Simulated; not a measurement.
# SnSe with Te replacing Se: what each run costs

SnSe with Te replacing Se, neutral cell. Cell: 32 atoms, space group Pm, a = 11.664 Å, b = 8.253 Å, c = 9.402 Å, α = 90.00°, β = 90.00°, γ = 90.00°.

All runs are DFT with the program on 4 threads of Intel Xeon Platinum 8259CL CPU @ 2.50GHz (Skylake/Cascade Lake) (x86_64; 40 cores open to the job, memory cap 8.0 GiB, no GPU), a shared host.

Question: Rank the runs by wall time, shortest first.
A. relaxation of the ions, PBE, 420 eV, 2×3×2 k-points, smearing 0.01 eV
B. single point at relaxed positions, r2SCAN, 500 eV, 2×3×2 k-points, smearing 0.01 eV
C. single point, PBE, 420 eV, 2×3×2 k-points, smearing 0.01 eV

Answer: C (1.8 min, 5.2 GiB), B (4 min, 7.1 GiB), A (7 min, 6 GiB).
